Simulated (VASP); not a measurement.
# MgSe (P6_3mc) in VASP: a series of runs

The runs below take MgSe through single point, with PBE.

All numbers are computed with VASP 6.6.1; they aren't measurements. Logs are shortened: lines on timing, memory, paths and dates and some standing lists are left out, and cuts for length are marked.

### Step 1. The crystal as given

Symmetry: P6_3mc, No. 186, hexagonal system. The conventional cell has a = 4.221 Å, b = 4.221 Å, c = 6.817 Å, α = 90.00°, β = 90.00°, γ = 120.00°. Se (site symmetry 3m) is surrounded by 4 Mg at 2.57 to 2.58 Å. Mg (site symmetry 3m) has 4 Se at 2.57 to 2.58 Å as nearest neighbours.

The cell comes from a database or a generator and needn't be the stable form of this composition.

### Step 2. Single point, PBE

The input, INCAR:

```
SYSTEM = MgSe
ADDGRID = .FALSE. ; ALGO = Normal
EDIFF = 1E-6 ; ENCUT = 900
GGA = PE ; ISIF = 2
ISMEAR = 0 ; LASPH = .TRUE.
LCHARG = .FALSE. ; LREAL = .FALSE.
LWAVE = .FALSE. ; NELM = 100
PREC = Accurate ; SIGMA = 0.05
```

The input, KPOINTS:

```
k-points
0
G
  3 3 2
  0 0 0
```

The input, POSCAR:

```
MgSe
1.0
    4.2214672133      0.0000000000      0.0000000000
   -2.1107336067      3.6558978480      0.0000000000
    0.0000000000      0.0000000000      6.8167178300
Se Mg
2 2
Direct
    0.3333333333      0.6666666667      0.3766877600
    0.6666666667      0.3333333333      0.8766877600
    0.3333333333      0.6666666667      0.9983122400
    0.6666666667      0.3333333333      0.4983122400
```

Potentials or basis: VASP PAW PBE potentials, release 64 (Se, Mg).

Launch:

```sh
> cat potpaw_PBE.64/Se/POTCAR potpaw_PBE.64/Mg/POTCAR > POTCAR
> mpirun -np 1 vasp_std > vasp.out
```

OUTCAR:

```text
SYSTEM = MgSe
   EDIFF = 1E-6
   ENCUT = 900
   GGA = PE
   ISIF = 2
   ISMEAR = 0
   LASPH = .TRUE.
   LREAL = .FALSE.
   NELM = 100
   PREC = Accurate

 Found      6 irreducible k-points:

 Following reciprocal coordinates:
            Coordinates               Weight
  0.000000  0.000000  0.000000      1.000000
  0.333333  0.000000  0.000000      6.000000
  0.333333  0.333333  0.000000      2.000000
  0.000000  0.000000  0.500000      1.000000
  0.333333  0.000000  0.500000      6.000000
  0.333333  0.333333  0.500000      2.000000
   k-points           NKPTS =      6   k-points in BZ     NKDIM =      6   number of bands    NBANDS=     12
   number of dos      NEDOS =    301   number of ions     NIONS =      4
   total plane-waves  NPLWV = 123480
   dimension x,y,z NGX =    42 NGY =   42 NGZ =   70
   dimension x,y,z NGXF=    84 NGYF=   84 NGZF=  140
   ions per type =               2   2
   NGX,Y,Z   is equivalent  to a cutoff of  16.54, 16.54, 17.07 a.u.
   NGXF,Y,Z  is equivalent  to a cutoff of  33.08, 33.08, 34.14 a.u.
 SYSTEM =  MgSe
   PREC   = accura    normal or accurate (medium, high low for compatibility)
   ISTART =      0    job   : 0-new  1-cont  2-samecut
   ICHARG =      2    charge: 1-file 2-atom 10-const
   ISPIN  =      1    spin polarized calculation?
   LNONCOLLINEAR =      F non collinear calculations
   LSORBIT =      F    spin-orbit coupling
   LASPH  =      T    aspherical Exc in radial PAW
   ENCUT  =  900.0 eV  66.15 Ry    8.13 a.u.  10.33 10.33 16.67*2*pi/ulx,y,z
   NELM   =    100;   NELMIN=  2; NELMDL= -5     # of ELM steps
   EDIFF  = 0.1E-05   stopping-criterion for ELM
   LREAL  =      F    real-space projection
   EDIFFG = 0.1E-04   stopping-criterion for IOM
   NSW    =      0    number of steps for IOM
   IBRION =     -1    ionic relax: 0-MD 1-quasi-New 2-CG
   NFREE  =      0    steps in history (QN), initial steepest desc. (CG)
   ISIF   =      2    stress and relaxation
   ISYM   =      2    0-nonsym 1-usesym 2-fastsym
   POTIM  = 0.5000    time-step for ionic-motion
   TEBEG  =    0.0;   TEEND  =   0.0 temperature during run
   PSTRESS=    0.0 pullay stress
   NELECT =      16.0000    total number of electrons
   NUPDOWN=      -1.0000    fix difference up-down
   EMIN   =  10.00;   EMAX   =-10.00  energy-range for DOS
   EFERMI =   0.00;   METHOD = LEGACY
   ISMEAR =     0;   SIGMA  =   0.05  broadening in eV -4-tet -1-fermi 0-gaus
   EFERMI_NEDOS =   21; number of points for ismear=-14 and -15
   IALGO  =     38    algorithm
   IMIX   =      4    mixing-type and parameters
     AMIX     =   0.40;   BMIX     =  1.00
     AMIX_MAG =   1.60;   BMIX_MAG =  1.00
  volume/ion in A,a.u.               =      26.30       177.49
  Fermi-wavevector in a.u.,A,eV,Ry     =   0.873851  1.651338 10.389613  0.763615
  Thomas-Fermi vector in A             =   1.993299
   LORBIT       =      0    0 simple, 1 ext, 2 COOP (PROOUT), +10 PAW based schemes
   GGA     = PE    functional components
   LHFCALC =     F    Hartree Fock is set to
   AEXX    =    0.0000 exact exchange contribution
   IVDW    =     0    specifies the selected vdW correction
   LEPSILON=     F    determine dielectric tensor
   LRPA    =     F    only Hartree local field effects (RPA)
 non-spin polarized calculation
 Gauss-broadening in eV      SIGMA  =   0.05
  energy-cutoff  :      900.00
  volume of cell :      105.20
 maximum number of plane-waves:      6474
 NGX is ok and might be reduce to    42
   NGX = 21   NGY = 21   NGZ = 33

 number of electron      16.0000000 magnetization

 Free energy of the ion-electron system (eV)
  ---------------------------------------------------
  ext. energy  EPLUGINS =         0.00000000
  ---------------------------------------------------
  free energy    TOTEN  =       -14.93574860 eV

  energy without entropy =      -14.93574860  energy(sigma->0) =      -14.93574860

 E-fermi :   1.0083     XC(G=0):  -8.1572

 val. band max:        0.7580390133   @ k =   0.0000   0.0000   0.0000
 cond. band min:       3.4063454083   @ k =   0.0000   0.0000   0.0000
 fundamental gap:      2.6483063949
 Fermi energy:         1.0082884780

 k-point     1 :       0.0000    0.0000    0.0000
  band No.  band energies     occupation
      1     -10.9046      2.00000
      2     -10.3222      2.00000
      3      -2.5045      2.00000
      4       0.2564      2.00000
      5       0.2564      2.00000
      6       0.6977      2.00000
      7       0.6977      2.00000
      8       0.7580      2.00000
      9       3.4063      0.00000
     10       4.6645      0.00000
     11       7.5355      0.00000
     12       7.5355      0.00000

 k-point     2 :       0.3333    0.0000    0.0000
  band No.  band energies     occupation
      1     -10.5301      2.00000
      2     -10.1730      2.00000
      3      -1.9380      2.00000
      4      -1.5901      2.00000
      5      -1.2790      2.00000
      6      -0.3083      2.00000
      7       0.2325      2.00000
      8       0.4230      2.00000
      9       5.1919      0.00000
     10       5.4760      0.00000
     11       6.2595      0.00000
     12       7.8294      0.00000
[... 31 lines left out ...]
 k-point     5 :       0.3333    0.0000    0.5000
  band No.  band energies     occupation
      1     -10.3566      2.00000
      2     -10.3566      2.00000
      3      -2.0111      2.00000
      4      -2.0111      2.00000
      5      -0.1743      2.00000
      6      -0.1743      2.00000
      7       0.0234      2.00000
      8       0.0234      2.00000
      9       5.1430      0.00000
     10       5.1430      0.00000
     11       6.6766      0.00000
     12       6.6766      0.00000

 k-point     6 :       0.3333    0.3333    0.5000
  band No.  band energies     occupation
      1     -10.2045      2.00000
      2     -10.2045      2.00000
      3      -2.1045      2.00000
      4      -2.1045      2.00000
      5      -1.2100      2.00000
      6      -1.2100      2.00000
      7       0.1969      2.00000
      8       0.1969      2.00000
      9       5.7607      0.00000
     10       5.7607      0.00000
     11       6.7392      0.00000
     12       6.7392      0.00000

------------------------ aborting loop because EDIFF is reached ----------------------------------------

  FORCE on cell =-STRESS in cart. coord.  units (eV):
  Direction    XX          YY          ZZ          XY          YZ          ZX
  --------------------------------------------------------------------------------------
  -------------------------------------------------------------------------------------
  Total        1.0570971      1.0570971      0.5176926     -0.0000000      0.0000000     -0.0000000
  in kB       16.0987689     16.0987689      7.8840571     -0.0000000      0.0000000     -0.0000000
  external PRESSURE =      13.3605316 kB  Pullay stress =       0.0000000 kB

 VOLUME and BASIS-vectors are now :
 -----------------------------------------------------------------------------
  energy-cutoff  :      900.00
  volume of cell :      105.20
      direct lattice vectors                 reciprocal lattice vectors
     4.221467213  0.000000000  0.000000000     0.236884464  0.136765309  0.000000000
    -2.110733607  3.655897848  0.000000000     0.000000000  0.273530619  0.000000000
     0.000000000  0.000000000  6.816717830     0.000000000  0.000000000  0.146698165

 POSITION                                       TOTAL-FORCE (eV/Angst)
 -----------------------------------------------------------------------------------
     -0.00000      2.43727      2.56777        -0.000000      0.000000      0.016931
      2.11073      1.21863      5.97613         0.000000     -0.000000      0.016931
     -0.00000      2.43727      6.80521        -0.000000      0.000000     -0.016931
      2.11073      1.21863      3.39685         0.000000     -0.000000     -0.016931
 -----------------------------------------------------------------------------------
    total drift:                                0.000000     -0.000000     -0.000271

  FREE ENERGIE OF THE ION-ELECTRON SYSTEM (eV)
  ---------------------------------------------------
  free  energy   TOTEN  =       -14.9357485955 eV

  energy  without entropy=      -14.9357485955  energy(sigma->0) =      -14.93574860
```

OSZICAR:

```text
N       E                     dE             d eps       ncg     rms          rms(c)
DAV:   1     0.935628633473E+02    0.93563E+02   -0.80705E+03   144   0.165E+03
DAV:   2    -0.522687575536E+01   -0.98790E+02   -0.88420E+02   188   0.188E+02
DAV:   3    -0.154757010145E+02   -0.10249E+02   -0.10171E+02   184   0.647E+01
DAV:   4    -0.156647271651E+02   -0.18903E+00   -0.18894E+00   176   0.100E+01
DAV:   5    -0.156667081131E+02   -0.19809E-02   -0.19808E-02   176   0.114E+00    0.428E+00
DAV:   6    -0.149970261957E+02    0.66968E+00   -0.12172E+00   160   0.543E+00    0.269E+00
DAV:   7    -0.149223310680E+02    0.74695E-01   -0.46350E-01   164   0.346E+00    0.137E+00
DAV:   8    -0.149350389736E+02   -0.12708E-01   -0.18294E-02   152   0.102E+00    0.252E-01
DAV:   9    -0.149350529323E+02   -0.13959E-04   -0.25511E-04   184   0.119E-01    0.177E-01
DAV:  10    -0.149358375809E+02   -0.78465E-03   -0.21392E-03   160   0.275E-01    0.106E-01
DAV:  11    -0.149357466309E+02    0.90950E-04   -0.21293E-04   176   0.751E-02    0.352E-02
DAV:  12    -0.149357479202E+02   -0.12893E-05   -0.48980E-05   160   0.378E-02    0.818E-03
DAV:  13    -0.149357485955E+02   -0.67528E-06   -0.17020E-06   176   0.824E-03
   1 F= -.14935749E+02 E0= -.14935749E+02  d E =-.207054E-13
```

stdout:

```text
POSCAR found type information on POSCAR SeMg
 POSCAR found :  2 types and       4 ions
 scaLAPACK will be used
 LDA part: xc-table for (Slater+PW92), standard interpolation
 POSCAR, INCAR and KPOINTS ok, starting setup
 FFT: planning ... GRIDC
 FFT: planning ... GRID_SOFT
 FFT: planning ... GRID
 WAVECAR not read
 entering main loop
```

It took 26 s on 1 thread of Intel Xeon Platinum 8259CL at 2.50GHz (Skylake/Cascade Lake), shared host; peak memory 0.33 GiB.

The run converged, but some of its settings lie outside the range that counts as converged, so its numbers aren't taken as properties of the crystal.

What came out:

```
Free energy            : -14.9357 eV
Pressure               : 1.3 GPa
Largest force          : 0.017 eV/Å
Band gap on the k mesh : 2.65 eV, direct
```

Caveat: the k mesh is coarse (spacing up to 0.57 Å⁻¹), so the values aren't converged.

### Step 3. Single point, PBE

INCAR is that of step 2.

KPOINTS is that of step 2.

The input, POSCAR:

```
MgSe
1.0
    4.2214672133      0.0000000000      0.0000000000
   -2.1107336067      3.6558978480      0.0000000000
    0.0000000000      0.0000000000      6.8167178300
Se Mg
2 2
Direct
    0.3398470000      0.6634940000      0.3794540000
    0.6468560000      0.3328800000      0.8660730000
    0.3043360000      0.6573610000      1.0093390000
    0.6773910000      0.3425870000      0.4912820000
```

Potentials or basis: VASP PAW PBE potentials, release 64 (Se, Mg).

Launch:

```sh
> cat potpaw_PBE.64/Se/POTCAR potpaw_PBE.64/Mg/POTCAR > POTCAR
> mpirun -np 1 vasp_std > vasp.out
```

It took 34 s on 1 thread of Intel Xeon Platinum 8259CL at 2.50GHz (Skylake/Cascade Lake), shared host; peak memory 0.34 GiB.

These settings aren't checked as converged: the numbers below hold their error.

What came out:

| Item | Value |
| --- | --- |
| Free energy | -14.8769 eV |
| Pressure | 1.4 GPa |
| Largest force | 0.650 eV/Å |
| Band gap on the k mesh | 2.47 eV, direct |

Caveat: the k mesh is coarse (spacing up to 0.57 Å⁻¹), so the values aren't converged.

### Step 4. Single point, PBE

Changes to INCAR since step 3:

```diff
@@ -2,3 +2,3 @@
 ADDGRID = .FALSE. ; ALGO = Normal
-EDIFF = 1E-6 ; ENCUT = 900
+EDIFF = 1E-6 ; ENCUT = 300
 GGA = PE ; ISIF = 2
```

The input, KPOINTS:

```
k-points
0
G
  6 6 4
  0 0 0
```

The input, POSCAR:

```
MgSe
1.0
    4.2214672133      0.0000000000      0.0000000000
   -2.1107336067      3.6558978480      0.0000000000
    0.0000000000      0.0000000000      6.8167178300
Se Mg
2 2
Direct
    0.3333333333      0.6666666667      0.3766877600
    0.6666666667      0.3333333333      0.8766877600
    0.3333333333      0.6666666667      0.9983122400
    0.6666666667      0.3333333333      0.4983122400
```

Launch:

```sh
> cat potpaw_PBE.64/Se/POTCAR potpaw_PBE.64/Mg/POTCAR > POTCAR
> mpirun -np 1 vasp_std > vasp.out
```

Run time: 12 s. Hardware: 1 thread of Intel Xeon Platinum 8259CL at 2.50GHz (Skylake/Cascade Lake), shared host; peak memory 0.16 GiB.

These settings aren't checked as converged: the numbers below hold their error.

What came out:

```
Free energy            : -15.0501 eV
Pressure               : 1.1 GPa
Largest force          : 0.010 eV/Å
Band gap on the k mesh : 2.66 eV, direct
```
